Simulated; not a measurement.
NiS (Millerite):

```
CELL_PARAMETERS angstrom
4.80950 2.77677 1.04997
-4.80950 2.77677 1.04997
0.00000 -5.55353 1.04997
ATOMIC_POSITIONS crystal
Ni 0.26362 0.00019 0.00019
Ni 0.00019 0.00019 0.26362
Ni 0.00019 0.26362 0.00019
S 0.39160 0.72880 0.72880
S 0.72880 0.72880 0.39160
S 0.72880 0.39160 0.72880
```

| Property | Result |
| --- | --- |
| Program | unnamed code |
| Task | single point |
| Functional | PBE |
| Potentials or basis | built-in PAW |
| Cutoff | 420 eV (not typed: the program's choice for these potentials) |
| k mesh | 9 × 9 × 9 |
| Occupations | fermi-dirac, width 0.05 eV |
| Spin | collinear spin, ferromagnetic start |
| Starting moments | [1.0, 1.0, 1.0, 0.0, 0.0, 0.0] μB |

On this cell: pressure -1.3 GPa; largest force 0.101 eV/Å; net moment 0.00 μB per cell; band gap on the k mesh none (metal or under the smearing width).

The same run follows on a disturbed copy (atoms moved at random, drawn with an rms of 0.05 Å):

```
CELL_PARAMETERS angstrom
4.80950 2.77677 1.04997
-4.80950 2.77677 1.04997
0.00000 -5.55353 1.04997
ATOMIC_POSITIONS crystal
Ni 0.26579 0.00398 0.99232
Ni 0.00431 0.01091 0.26784
Ni 0.99058 0.25885 0.99032
S 0.38968 0.72701 0.73862
S 0.73135 0.73054 0.39687
S 0.71618 0.37817 0.71328
```

**Question.** What does the disturbed cell give?

**Answer.** The energy (extrapolated to zero smearing) moves by +9.1 meV/atom; pressure -1.3 GPa; largest force 0.612 eV/Å; net moment 0.00 μB per cell; band gap on the k mesh none (metal or under the smearing width).

Forces in eV/Å, atoms in the order of the input:
```
Ni  -0.113 -0.597  0.077
Ni   0.263 -0.140 -0.117
Ni   0.076 -0.212  0.069
S    0.240  0.537 -0.030
S   -0.069  0.348 -0.213
S   -0.398  0.064  0.213
```

Stress tensor (GPa, compression positive):
```
-1.02 -0.24  0.47
-0.24 -1.65 -0.54
 0.47 -0.54 -1.13
```

Caveats: the starting moments weren't kept.

Run times: of two timed runs behind this (PBE single point; inputs of 6 atoms), the shorter took 85 s of wall time and the longer 5 min, on 2 threads of Intel Xeon at 2.7 GHz. Launch command: `dft run input.yaml --threads 2 --pin off --max-ram 5120MiB --backend cpu --events-out ev --progress --plain --runs-dir out`. The hosts were shared, and the program was a development build.
